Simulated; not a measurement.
Crystal: VS2.

```
V S
1.0
     3.26967    0.00000    0.00000
    -1.63483    2.83161    0.00000
     0.00000    0.00000    5.93307
V S
1 2
Cartesian
  0.0000 0.0000 0.0000
  0.0000 1.8877 1.4202
  1.6348 0.9439 4.5128
```

The cell is a database's computed one.

- Program: an electronic-structure code
- Task: relaxation of cell and atoms
- Functional: PBEsol
- Dispersion: D3(BJ)
- Potentials or basis: built-in PAW
- Cutoff: 420 eV (not typed: the program's choice for these potentials)
- k mesh: 9 × 9 × 5
- Occupations: fermi-dirac, width 0.05 eV
- Spin: collinear spin, ferromagnetic start
- Starting moments: [2.0, 0.0, 0.0] μB

At the start: volume 18.31 Å³/atom.

Q: Where does the relaxation end?

A: It ends after 7 steps and the volume is 14.89 Å³/atom (-18.7 %); space group P-3m1 (No. 164, to 0.05 Å); moment 0.00 μB per cell.

The path:
```csv
step,energy change (eV),largest force (eV/Å),volume (Å³)
1,0.0000,0.0353,54.93
2,-0.2525,0.4030,48.42
3,-0.2992,0.3036,44.34
4,-0.3146,0.0366,44.48
5,-0.3147,0.0164,44.80
6,-0.3149,0.0001,44.68
7,-0.3136,0.0007,44.68
```

Final structure:
```
V S
1.0
     3.09191    0.00000    0.00000
    -1.54595    2.67767    0.00000
     0.00000    0.00000    5.39675
V S
1 2
Direct
  0.00000 0.00000 0.00000
  0.33333 0.66667 0.27119
  0.66667 0.33333 0.72881
```

Caveat: the volume moved by over 15 %; the plane-wave basis is chosen anew once the cell has moved, so the energies of steps on either side of that aren't comparable; the PAW data sets come from PBE, with cores solved anew for the run's functional, which leaves a small shift of forces and pressure; the starting moments weren't kept.

Time and hardware: the PBEsol+D3(BJ) cell relaxation behind this (3 atoms in its input) took 19 s of wall time on 2 threads of Intel Xeon Platinum 8488C (Sapphire Rapids), with a peak memory of 0.47 GiB. Command: `dft run input.yaml --threads 2 --pin off --max-ram 5632MiB --backend cpu --events-out ev --progress --plain --runs-dir out`. The host was shared, so the time is rough. The program was a development build.
